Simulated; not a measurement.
Ti2O:

```
Ti O
1.0
     2.91940    0.00000    0.00000
    -1.45970    2.52827    0.00000
     0.00000    0.00000    4.71300
Ti O
2 1
Direct
  0.33333 0.66667 0.72126
  0.66667 0.33333 0.27874
  0.00000 0.00000 0.00000
```

* Program: an electronic-structure code
* Task: relaxation of cell and atoms
* Functional: PBE
* Dispersion: D3(BJ)
* Potentials or basis: all-electron LAPW, scalar-relativistic
* Basis error allowed: 0.002 eV/atom
* k mesh: 10 × 10 × 6
* Occupations: gaussian, width 0.1 eV
* Spin: collinear spin, random start
* Starting moments: [1.0, -0.29, 0.0] μB

At the start: volume 11.60 Å³/atom.

How do energy, volume and symmetry change on relaxing?

Over 6 steps the energy falls by 22.9 meV/atom and the volume is 11.88 Å³/atom (+2.4 %); space group P-3m1 (No. 164, to 0.05 Å); moment 0.00 μB per cell.

The path:
```
step  energy change (eV)  largest force (eV/Å)  volume (Å³)
   1              0.0000                1.1055        34.79
   2             -0.0456                0.2636        36.33
   3             -0.0680                0.0102        35.80
   4             -0.0687                0.0187        35.62
   5             -0.0687                0.0055        35.64
   6             -0.0688                0.0056        35.64
```

Final structure:
```
Ti O
1.0
     2.94023    0.00000    0.00000
    -1.47011    2.54631    0.00000
     0.00000    0.00000    4.75991
Ti O
2 1
Cartesian
  0.0000 1.6975 3.4863
  1.4701 0.8488 1.2736
  0.0000 0.0000 0.0000
```

Caveat: the starting moments weren't kept.

The PBE+D3(BJ) cell relaxation behind this (3 atoms in its input) took 4.1 min on 2 threads of Intel Xeon Platinum 8375C (Ice Lake), with a peak memory of 0.64 GiB. Launch command: `dft run input.yaml --threads 2 --pin off --max-ram 5120MiB --backend cpu --events-out ev --progress --plain --runs-dir out`. The host was shared, and the program was a development build.
